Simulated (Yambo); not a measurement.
# SnS (F-43m) in Yambo: further runs

One crystal, SnS, is run at these levels: LDA; tasks: optical spectrum.

Everything below comes from runs of Yambo 5.3.0. Logs are shortened: lines on timing, memory, paths and dates and some standing lists are left out, and cuts for length are marked.

## Step 1: The undisturbed crystal

It takes space group F-43m (No. 216, cubic). The conventional cell has a = 6.530 Å, b = 6.530 Å, c = 6.530 Å, α = 90.00°, β = 90.00°, γ = 90.00°. Around Sn (site symmetry -43m) lie 4 S at 2.83 Å. S (site symmetry -43m) has 4 Sn at 2.83 Å as nearest neighbours.

Measurements of this composition are mostly on another form, of space group No. 62.

## Step 2: Optical spectrum, LDA (volume scaled by 1.04)

The input, optics0.in:

```
optics
chi
Chimod= "IP"
% BndsRnXd
 1 | 25 |
%
% LongDrXd
 1 | 1 | 0 |
%
% QpntsRXd
 1 | 1 |
%
% EnRngeXd
 0 | 10 | eV
%
% DmRngeXd
 0.05 | 0.05 | eV
%
ETStpsXd= 150
```

The input, scf.in:

```
&CONTROL
  calculation = 'scf'
  prefix = 'pwscf'
  outdir = './tmp'
  pseudo_dir = './pseudo'
/
&SYSTEM
  ibrav = 0
  nat = 2
  ntyp = 2
  ecutwfc = 72
  nbnd = 16
  occupations = 'smearing'
  smearing = 'fd'
  degauss = 0.00367493
  force_symmorphic = .true.
/
&ELECTRONS
  conv_thr = 4d-10
  electron_maxstep = 120
  mixing_beta = 0.5
/
ATOMIC_SPECIES
Sn   118.7100 Sn.upf
S     32.0600 S.upf
CELL_PARAMETERS angstrom
   0.0000000000    3.3081093221    3.3081093221
   3.3081093221    0.0000000000    3.3081093221
   3.3081093221    3.3081093221    0.0000000000
ATOMIC_POSITIONS crystal
Sn     0.0000000000    0.0000000000    0.0000000000
S      0.2500000000    0.2500000000    0.2500000000
K_POINTS automatic
10 10 10 0 0 0
```

The input, nscf.in:

```
&CONTROL
  calculation = 'nscf'
  prefix = 'pwscf'
  outdir = './tmp'
  pseudo_dir = './pseudo'
/
&SYSTEM
  ibrav = 0
  nat = 2
  ntyp = 2
  ecutwfc = 72
  nbnd = 35
  occupations = 'fixed'
  force_symmorphic = .true.
/
&ELECTRONS
  conv_thr = 1d-08
  diago_full_acc = .true.
  diago_thr_init = 1d-06
/
ATOMIC_SPECIES
Sn   118.7100 Sn.upf
S     32.0600 S.upf
CELL_PARAMETERS angstrom
   0.0000000000    3.3081093221    3.3081093221
   3.3081093221    0.0000000000    3.3081093221
   3.3081093221    3.3081093221    0.0000000000
ATOMIC_POSITIONS crystal
Sn     0.0000000000    0.0000000000    0.0000000000
S      0.2500000000    0.2500000000    0.2500000000
K_POINTS automatic
10 10 10 0 0 0
```

Potentials or basis: PseudoDojo 0.4.1 SR LDA standard.

On the command line:

```sh
$ OMP_NUM_THREADS=1 pw.x -in scf.in > scf.out
$ OMP_NUM_THREADS=1 pw.x -in nscf.in > nscf.out
$ cd tmp/pwscf.save; p2y; mv SAVE ../..; cd ../..
$ OMP_NUM_THREADS=1 yambo
$ OMP_NUM_THREADS=1 yambo -F optics0.in -J optics0 -C optics0_out
```

Yambo's report:

```text
[... sections 02.01 to 02.04 as in the set-up run ...]

  [02.05] Energies & Occupations
  ==============================

  [X] === General ===
  [X] Electronic Temperature                        :  0.000000  0.000000 [eV K]
  [X] Bosonic    Temperature                        :  0.000000  0.000000 [eV K]
  [X] Finite Temperature mode                       : no
  [X] El. density                                   :  0.27622E+24 [cm-3]
  [X] Fermi Level                                   :  4.118979 [eV]

  [X] === Gaps and Widths ===
  [X] Conduction Band Min                           :  0.223240 [eV]
  [X] Valence Band Max                              :  0.000000 [eV]
  [X] Filled Bands                                  :  10
  [X] Empty Bands                                   :   11   35
  [X] Direct Gap                                    :  0.715865 [eV]
  [X] Direct Gap localized at k                     :  31
  [X] Indirect Gap                                  :  0.223240 [eV]
  [X] Indirect Gap between kpts                     :   47   31
  [X] Last valence band width                       :  2.110269 [eV]
  [X] 1st conduction band width                     :  2.295401 [eV]

 [03] Transferred momenta grid and indexing
 ==========================================

 IBZ Q-points                                      :   47
 BZ  Q-points                                      :  1000

 K/Q-points units:
 rlu = crystal or reduced units; cc = cartesian coordinates; iku = interal k-units

 Q [ 1]         [rlu]:  0.000000  0.000000  0.000000
 Q [ 2]         [rlu]: -0.28328E-19 -0.28328E-19  0.10000
 Q [ 3]         [rlu]: -0.12682E-18 -0.12682E-18  0.20000
 Q [ 4]         [rlu]: -0.69537E-17 -0.69537E-17  0.30000
 Q [ 5]         [rlu]:  0.16732E-18  0.16732E-18  0.40000
 Q [ 6]         [rlu]: -0.67271E-17 -0.67271E-17 -0.50000
 Q [ 7]         [rlu]:  0.35685E-17  0.10000      0.10000
 Q [ 8]         [rlu]:  0.20718E-16  0.10000      0.20000
 Q [ 9]         [rlu]:  0.27629E-16  0.10000      0.30000
 Q [10]         [rlu]: -0.69537E-17  0.10000      0.40000
 Q [11]         [rlu]:  0.27642E-16  0.10000      0.50000
 Q [12]         [rlu]: -0.67271E-17  0.10000     -0.40000
 Q [13]         [rlu]: -0.16732E-18  0.10000     -0.30000
 Q [14]         [rlu]:  0.69537E-17  0.10000     -0.20000
 Q [15]         [rlu]:  0.12682E-18  0.10000     -0.10000
[... 30 lines left out ...]
 Q [46]         [rlu]:  0.200000  0.400000 -0.300000
 Q [47]         [rlu]:  0.200000 -0.500000 -0.300000

 [WARNING] [Xd] User bands 1-25 break level degeneracy

 [04] Dipoles
 ============

  [04.01] Setup: observables and procedures
  =========================================

  [WF-Oscillators/G space/Transverse up loader] Normalization (few states)  min/max  :  0.12629E-16   1.0000

  [WR./optics0//ndb.dipoles]------------------------------------------------------
   Brillouin Zone Q/K grids (IBZ/BZ)                :    47  1000    47  1000
   RL vectors                                       :   6183 [WF]
   Fragmentation                                    : yes
   Electronic Temperature                           :  0.000000 [K]
   Bosonic    Temperature                           :  0.000000 [K]
   DIP band range                                   :   1  25
   DIP band range limits                            :  10  11
   DIP e/h energy range                             : -1.000000 -1.000000 [eV]
   RL vectors in the sum                            :   6183
   [r,Vnl] included                                 : yes
   Bands ordered                                    : yes
   Direct v evaluation                              : no
   Approach used                                    : G-space v
   Dipoles computed                                 : R V P [G-space]
   Wavefunctions                                    : Slater exchange(X)+Perdew & Wang(C)

  [WARNING] [r,Vnl^pseudo] included in position and velocity dipoles.

  [WARNING] In case H contains other non local terms, these are neglected

 [05] Optics
 ===========

 [X-CG] R(p) Tot o/o(of R):    5837  150000     100
```

o-optics0.eps_q1_ip:

```text
# Absorption @ Q(1):  0.707106781     0.707106781      0.00000000    [q->0 direction]
#
# [ X ] Hartree size                              :  1
# [GEN] GF Energies                               : Slater exchange(X)+Perdew & Wang(C)
# [GEN] Green`s Function                          : T-ordered
#
# [GEN] Gauge                                     : Length
# [GEN] [r,Vnl] included                          : yes
#
#    E[1] [eV]          Im(eps)            Re(eps)
#
        0.000000           0.222463           11.08837
        0.067114           0.224082           11.10128
        0.134228           0.229081           11.14056
        0.201342           0.237916           11.20789
        0.268456           0.251469           11.30643
        0.335570           0.271282           11.44123
[... 142 lines left out ...]
        9.932886           1.347665          -0.768933
        10.00000           1.373403          -0.658947
#
```

Run time: 72 s. Hardware: 1 thread of Intel Xeon 6975P-C (Granite Rapids), shared host; peak memory 0.27 GiB.

What came out:

| Item | Value |
| --- | --- |
| Band gap on the k mesh, mean-field level | 0.22 eV, indirect (least direct gap 0.72 eV) |
| Absorption peak | 3.89 eV |
| Electronic dielectric constant along the field | 11.09 |

Dielectric function (along the field direction of the input):
| energy (eV) | real part | imaginary part |
| --- | --- | --- |
| 0.27 | 11.31 | 0.25 |
| 0.47 | 11.86 | 0.34 |
| 0.74 | 14.18 | 1.26 |
| 1.01 | 13.04 | 5.13 |
| 1.21 | 10.99 | 3.28 |
| 1.48 | 8.83 | 5.42 |
| 1.74 | 10.03 | 10.01 |
| 2.01 | 10.22 | 6.13 |
| 2.21 | 9.09 | 4.86 |
| 2.48 | 11.04 | 4.56 |
| 2.75 | 8.27 | 3.66 |
| 2.95 | 11.02 | 7.80 |
| 3.22 | 9.33 | 6.27 |
| 3.49 | 10.58 | 10.27 |
| 3.76 | 14.64 | 21.79 |
| 3.96 | 0.37 | 21.65 |
| 4.23 | -11.08 | 13.23 |
| 4.50 | -4.58 | 8.67 |
| 4.70 | -4.20 | 7.86 |
| 4.97 | -2.28 | 6.70 |
| 5.23 | -2.45 | 5.63 |
| 5.50 | -3.95 | 3.53 |
| 5.70 | -2.76 | 5.20 |
| 5.97 | -3.20 | 4.49 |
| 6.24 | -2.22 | 3.03 |
| 6.44 | -3.13 | 2.60 |
| 6.71 | -2.18 | 1.70 |
| 6.98 | -1.15 | 1.30 |
| 7.25 | -0.60 | 2.04 |
| 7.45 | -0.81 | 1.34 |
| 7.72 | -0.06 | 2.08 |
| 7.99 | 0.24 | 2.12 |
| 8.19 | 0.37 | 2.81 |
| 8.46 | -0.40 | 1.82 |
| 8.72 | -0.99 | 3.59 |
| 8.99 | -1.60 | 2.17 |
| 9.19 | -1.27 | 1.76 |
| 9.46 | -1.15 | 1.46 |
| 9.73 | -0.79 | 1.32 |
| 10.00 | -0.66 | 1.37 |

Caveat: independent-particle spectra lack excitons; spin-orbit coupling is left out, which moves the levels of the heavy elements. A k mesh can miss the band edges.

## Step 3: Optical spectrum, LDA (volume scaled by 1.04)

The input, optics1.in:

```
optics
chi
Chimod= "HARTREE"
% BndsRnXd
 1 | 25 |
%
NGsBlkXd= 1 Ry
% LongDrXd
 1 | 1 | 0 |
%
% QpntsRXd
 1 | 1 |
%
% EnRngeXd
 0 | 30 | eV
%
% DmRngeXd
 0.1 | 0.1 | eV
%
ETStpsXd= 200
```

scf.in is that of step 2.

nscf.in is that of step 2.

Potentials or basis: PseudoDojo 0.4.1 SR LDA standard.

On the command line:

```sh
$ OMP_NUM_THREADS=1 pw.x -in scf.in > scf.out
$ OMP_NUM_THREADS=1 pw.x -in nscf.in > nscf.out
$ cd tmp/pwscf.save; p2y; mv SAVE ../..; cd ../..
$ OMP_NUM_THREADS=1 yambo
$ OMP_NUM_THREADS=1 yambo -F optics1.in -J optics1 -C optics1_out
```

Yambo's report:

```text
[... sections 02.01 to 02.04 as in the set-up run ...]

  [02.05] Energies & Occupations
  ==============================

  [X] === General ===
  [X] Electronic Temperature                        :  0.000000  0.000000 [eV K]
  [X] Bosonic    Temperature                        :  0.000000  0.000000 [eV K]
  [X] Finite Temperature mode                       : no
  [X] El. density                                   :  0.27622E+24 [cm-3]
  [X] Fermi Level                                   :  4.118979 [eV]

  [X] === Gaps and Widths ===
  [X] Conduction Band Min                           :  0.223240 [eV]
  [X] Valence Band Max                              :  0.000000 [eV]
  [X] Filled Bands                                  :  10
  [X] Empty Bands                                   :   11   35
  [X] Direct Gap                                    :  0.715865 [eV]
  [X] Direct Gap localized at k                     :  31
  [X] Indirect Gap                                  :  0.223240 [eV]
  [X] Indirect Gap between kpts                     :   47   31
  [X] Last valence band width                       :  2.110269 [eV]
  [X] 1st conduction band width                     :  2.295401 [eV]

 [03] Transferred momenta grid and indexing
[... 57 lines left out ...]

 [04] Dipoles
 ============

  [04.01] Setup: observables and procedures
  =========================================

  [WF-Oscillators/G space/Transverse up loader] Normalization (few states)  min/max  :  0.12629E-16   1.0000

  [WR./optics1//ndb.dipoles]------------------------------------------------------
   Brillouin Zone Q/K grids (IBZ/BZ)                :    47  1000    47  1000
   RL vectors                                       :   6183 [WF]
   Fragmentation                                    : yes
   Electronic Temperature                           :  0.000000 [K]
   Bosonic    Temperature                           :  0.000000 [K]
   DIP band range                                   :   1  25
   DIP band range limits                            :  10  11
   DIP e/h energy range                             : -1.000000 -1.000000 [eV]
   RL vectors in the sum                            :   6183
   [r,Vnl] included                                 : yes
   Bands ordered                                    : yes
   Direct v evaluation                              : no
   Approach used                                    : G-space v
   Dipoles computed                                 : R V P [G-space]
   Wavefunctions                                    : Slater exchange(X)+Perdew & Wang(C)

  [WARNING] [r,Vnl^pseudo] included in position and velocity dipoles.

  [WARNING] In case H contains other non local terms, these are neglected

 [05] Optics
 ===========

 [X-CG] R(p) Tot o/o(of R):    5837  150000     100
```

o-optics1.eel_q1_inv_rpa_dyson:

```text
# Electron Energy Loss @ Q(1):  0.707106781     0.707106781      0.00000000    [q->0 direction]
#
# [ X ] Hartree size                              :  15
# [GEN] GF Energies                               : Slater exchange(X)+Perdew & Wang(C)
# [GEN] Green`s Function                          : T-ordered
#
# [GEN] Gauge                                     : Length
# [GEN] [r,Vnl] included                          : yes
#
#    E[1] [eV]          Im(eel)            Re(eel)            Im(eel_o)          Re(eel_o)
#
        0.000000           0.004201          -0.105175           0.003612          -0.090215
        0.150754           0.004317          -0.104522           0.003703          -0.089690
        0.301508           0.004712          -0.102472           0.004013          -0.088041
        0.452261           0.005585          -0.098689           0.004703          -0.085000
        0.603015           0.007640          -0.092353           0.006349          -0.079911
        0.753769           0.014358          -0.081899           0.011822          -0.071569
[... 192 lines left out ...]
        29.84925           0.495259          -1.278076           0.253055          -1.465385
        30.00000           0.332603          -1.337641           0.194527          -1.389728
#
```

Run time: 75 s. Hardware: 1 thread of Intel Xeon 6975P-C (Granite Rapids), shared host; peak memory 0.54 GiB.

What came out:

```
Band gap on the k mesh, mean-field level                              : 0.22 eV, indirect (least direct gap 0.72 eV)
Absorption peak                                                       : 4.07 eV
Electronic dielectric constant along the field                        : 9.49
Electronic dielectric constant along the field, independent particles : 11.07
Peak of the energy-loss function                                      : 25.9 eV
```

Dielectric function (along the field direction of the input):
```
energy (eV)  real part  imaginary part
       0.30       9.74            0.45
       0.90      10.34            4.39
       1.51       7.59            4.57
       2.26       6.25            4.10
       2.86       7.16            4.11
       3.62       9.52            7.32
       4.22      -2.88           14.09
       4.97      -1.36            5.48
       5.58      -1.66            4.07
       6.33      -1.74            3.18
       6.93      -1.09            1.34
       7.69       0.18            1.40
       8.29       0.16            2.12
       9.05      -0.39            1.85
       9.65      -0.13            1.37
      10.40      -0.24            1.27
      11.01      -0.04            1.03
      11.76      -0.10            1.00
      12.36       0.01            0.61
      13.12       0.20            0.51
      13.72       0.25            0.55
      14.47       0.34            0.42
      15.08       0.45            0.43
      15.83       0.48            0.48
      16.43       0.42            0.37
      17.19       0.48            0.33
      17.79       0.57            0.29
      18.54       0.60            0.26
      19.15       0.70            0.23
      19.90       0.88            0.34
```

Energy-loss function:
| energy (eV) | loss |
| --- | --- |
| 0.0 | 0.004 |
| 1.4 | 0.055 |
| 2.6 | 0.064 |
| 3.9 | 0.059 |
| 5.3 | 0.189 |
| 6.5 | 0.226 |
| 7.8 | 0.643 |
| 9.2 | 0.583 |
| 10.4 | 0.762 |
| 11.8 | 0.987 |
| 13.1 | 1.696 |
| 14.3 | 1.562 |
| 15.7 | 1.050 |
| 16.9 | 1.140 |
| 18.2 | 0.695 |
| 19.6 | 0.395 |
| 20.8 | 1.164 |
| 22.2 | 0.640 |
| 23.5 | 0.364 |
| 24.7 | 0.421 |
| 26.1 | 0.983 |
| 27.4 | 0.119 |
| 28.6 | 0.100 |
| 30.0 | 0.333 |

Caveat: these spectra lack excitons; spin-orbit coupling is left out, which moves the levels of the heavy elements.
